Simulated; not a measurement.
InRh under changes of volume

One of the cells (16.323 Å³/atom); the others are scaled copies at fixed shape and fractional positions:

```
In Rh
1.0
     3.19600    0.00000    0.00000
     0.00000    3.19600    0.00000
     0.00000    0.00000    3.19600
In Rh
1 1
Cartesian
  1.5980 1.5980 1.5980
  0.0000 0.0000 0.0000
```

* Program: an electronic-structure code
* Functional: PBE
* Potentials or basis: built-in PAW
* Cutoff: 420 eV (not typed: the program's choice for these potentials)
* k mesh: 8 × 8 × 8
* Occupations: fermi-dirac, width 0.05 eV
* Spin: no spin polarisation

```csv
volume (Å³/atom),energy over the lowest point (meV/atom),pressure (GPa)
15.343,88.31,19.5
15.670,53.80,14.6
15.996,28.69,10.2
16.323,?,?
16.649,2.66,2.9
16.976,0.00,-0.2
17.302,3.20,-2.9
```

Problem. What does the run at 16.323 Å³/atom give?

Solution. Energy over the lowest point 11.93 meV/atom; pressure 6.3 GPa.

Worked out: A Birch-Murnaghan fit of order 3 (a polynomial in V^(-2/3)) to the other rows has its minimum at 16.95 Å³/atom with B0 = V·E''(V) = 151 GPa and B' = 5.0. It gives 11.95 meV/atom at 16.323 Å³/atom, against the run's 11.93, and -dE/dV = 6.3 GPa, against 6.3.

Energies are extrapolated to zero smearing.

Run times: 7 timed runs behind this (PBE single point; inputs of 2 atoms) needed 0.66 to 0.71 s of wall time each (median 0.68 s), on 2 threads of Arm Neoverse V2. Launch command: `dft run input.yaml --threads 2 --pin off --max-ram 5120MiB --backend cpu --events-out ev --progress --plain --runs-dir out`. The hosts were shared, so the times are rough. The program was a development build.
